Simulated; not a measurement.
# Structure relaxation of YF3

Level of theory: DFT r2SCAN, scalar-relativistic, plane waves, PAW. Cutoff 500 eV, Γ-centred k mesh, Gaussian smearing, no spin polarisation in the final step.

A relaxed cell is given with its space group left out.

```
Y F
1.0
     6.37653    0.00000    0.00000
     0.00000    6.86254    0.00000
     0.00000    0.00000    4.37646
Y F
4 12
Direct
  0.36890 0.25000 0.06201
  0.13110 0.75000 0.56201
  0.86890 0.25000 0.43799
  0.63110 0.75000 0.93799
  0.52257 0.25000 0.58818
  0.97743 0.75000 0.08818
  0.02257 0.25000 0.91182
  0.47743 0.75000 0.41182
  0.16531 0.06319 0.37970
  0.33469 0.93681 0.87970
  0.66531 0.43681 0.12030
  0.83469 0.56319 0.62030
  0.83469 0.93681 0.62030
  0.66531 0.06319 0.12030
  0.33469 0.56319 0.87970
  0.16531 0.43681 0.37970
```

(1) What space group does it have?

(2) Is it a metal?

Answers

(1) Pnma (No. 62). Conventional cell: a = 6.377 Å, b = 6.863 Å, c = 4.376 Å. Y is coordinated by 8 F at 2.29–2.30 Å and 1 F at 2.50 Å; F on Wyckoff site c (4 atoms of the primitive cell) has 2 Y at 2.29–2.30 Å, 1 Y at 2.50 Å, 2 F at 2.58 Å and 8 F at 2.77–2.93 Å; F on Wyckoff site d (8 atoms of the primitive cell) has 3 Y at 2.29–2.30 Å, 5 F at 2.51–2.59 Å and 4 F at 2.77–2.93 Å.

(2) No, the gap on the 4×4×6 mesh is 8.67 eV.

The final run used a 4×4×6 mesh on its 16-atom cell and 0.02 eV smearing.

Cost: 2 runs of about 4.8 core-minutes in all, on Intel Xeon 6975P-C (Granite Rapids) (shared hosts).